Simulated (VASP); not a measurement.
**Li2Se: relaxation of cell and atoms with PBE+D3(BJ)**

Li2Se:

```
Se Li
1.0
     0.00000    3.00250    3.00250
     3.00250    0.00000    3.00250
     3.00250    3.00250    0.00000
Se Li
1 2
Cartesian
  0.0000 0.0000 0.0000
  4.5038 4.5038 4.5038
  1.5012 1.5012 1.5012
```

```json
{
  "Program": "VASP 6.6.1",
  "Task": "relaxation of cell and atoms",
  "Functional": "PBE",
  "Dispersion": "D3(BJ)",
  "Potentials or basis": "VASP PAW PBE potentials, release 64 (Se, Li_sv)",
  "Cutoff": "600 eV",
  "k mesh": "8 × 8 × 8",
  "Occupations": "fermi-dirac, width 0.05 eV",
  "Spin": "no spin polarisation",
  "Further INCAR settings": "ALGO = Normal; EDIFF = 1e-06; IBRION = 2; EDIFFG = -0.005; NSW = 40; ISIF = 3"
}
```

The relaxed volume is 16.70 Å³/atom, the relaxed cell is a = 4.138 Å, b = 4.138 Å, c = 4.138 Å, α = 60.00°, β = 60.00°, γ = 60.00° and the space group after relaxing (to 0.05 Å) is Fm-3m (No. 225). The energy gained by relaxing is 11.5 meV/atom, the ionic steps are 4 and the pressure after relaxing is 0.0 GPa. The band gap on the k mesh is 2.90 eV, indirect (least direct gap 3.73 eV) and the dispersion energy per atom is -0.284 eV.

The path:
| step | energy change (eV) | largest force (eV/Å) | pressure (GPa) | volume (Å³) |
| --- | --- | --- | --- | --- |
| 1 | 0.0000 | 0.0000 | -2.57 | 54.14 |
| 2 | -0.0271 | 0.0000 | -1.27 | 51.90 |
| 3 | -0.0343 | 0.0000 | -0.08 | 50.22 |
| 4 | -0.0344 | 0.0000 | -0.02 | 50.11 |

Final structure:
```cif
data_structure
_symmetry_space_group_name_H-M 'P 1'
_symmetry_Int_Tables_number 1
_cell_length_a 4.1382
_cell_length_b 4.1382
_cell_length_c 4.1382
_cell_angle_alpha 60.000
_cell_angle_beta 60.000
_cell_angle_gamma 60.000
_cell_volume 50.11
loop_
_atom_site_label
_atom_site_type_symbol
_atom_site_fract_x
_atom_site_fract_y
_atom_site_fract_z
_atom_site_occupancy
Se1 Se 0.00000 0.00000 0.00000 1
Li1 Li 0.75000 0.75000 0.75000 1
Li2 Li 0.25000 0.25000 0.25000 1
```

Levels at points of the mesh, in eV from the valence-band top:
| k point | band 3 | band 4 | band 5 | band 6 | band 7 | band 8 | band 9 | band 10 |
| --- | --- | --- | --- | --- | --- | --- | --- | --- |
| (0.00, 0.00, 0.00) | -11.60 | 0.00 | 0.00 | 0.00 | 3.73 | 5.65 | 5.65 | 5.65 |
| (0.50, 0.00, 0.00) | -11.18 | -3.17 | -0.59 | -0.59 | 5.43 | 5.99 | 5.99 | 8.27 |
| (0.50, 0.50, 0.00) | -11.05 | -2.46 | -1.60 | -1.60 | 2.90 | 6.38 | 10.84 | 10.84 |

Run time: 22 s on 1 thread of Intel(R) Xeon(R) 6975P-C (Granite Rapids), with other jobs on the host, peak memory 0.23 GiB.

Caveat: the cutoff is under 1.25 times the usual one of these potentials, so pressure, stress and relaxed cells hold a basis-set (Pulay) error. A hybrid or GW would open this gap; PBE tends to underestimate it.
